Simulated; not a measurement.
YIn3 at several levels of theory

One geometry, relaxed with PBE, and single points on it; plane waves with PAW potentials, scalar-relativistic unless the row names spin-orbit coupling. No spin polarisation. Meshes are on the primitive cell of 4 atoms. Gaps are the least over mesh and band path; pressure is positive in compression. Smearing is Gaussian, 0.10 eV.

Space group Pm-3m (No. 221). a = 4.652 Å, b = 4.652 Å, c = 4.652 Å, α = 90.00°, β = 90.00°, γ = 90.00°
```
atom site symmetry x y z
   Y    1a m-3m  0.0000  0.0000  0.0000
  In    3c    4/mm.m  0.0000  0.5000  0.5000
```

| level | cutoff (eV) | k mesh | gap (eV) | pressure (GPa) | rough cost with bands (core-min) |
| --- | --- | --- | --- | --- | --- |
| PBE | 420 | 10×10×10 | 0 | 0.0 | 0.6 |

**Question.** What do r2SCAN, PBE with spin-orbit coupling, LDA give on the same cell?

**Answer.**
| level | cutoff (eV) | k mesh | gap (eV) | pressure (GPa) | rough cost with bands (core-min) |
| --- | --- | --- | --- | --- | --- |
| r2SCAN | 500 | 10×10×10 | 0 | -1.4 | 1 |
| PBE with spin-orbit coupling | 420 | 10×10×10 | 0 | -0.1 | 1.6 |
| LDA | 420 | 10×10×10 | 0 | -5.2 | 0.6 |

Hardware for the timed runs behind this: one thread of Intel Xeon Platinum 8488C (Sapphire Rapids). The hosts were shared, and the program was a development build.
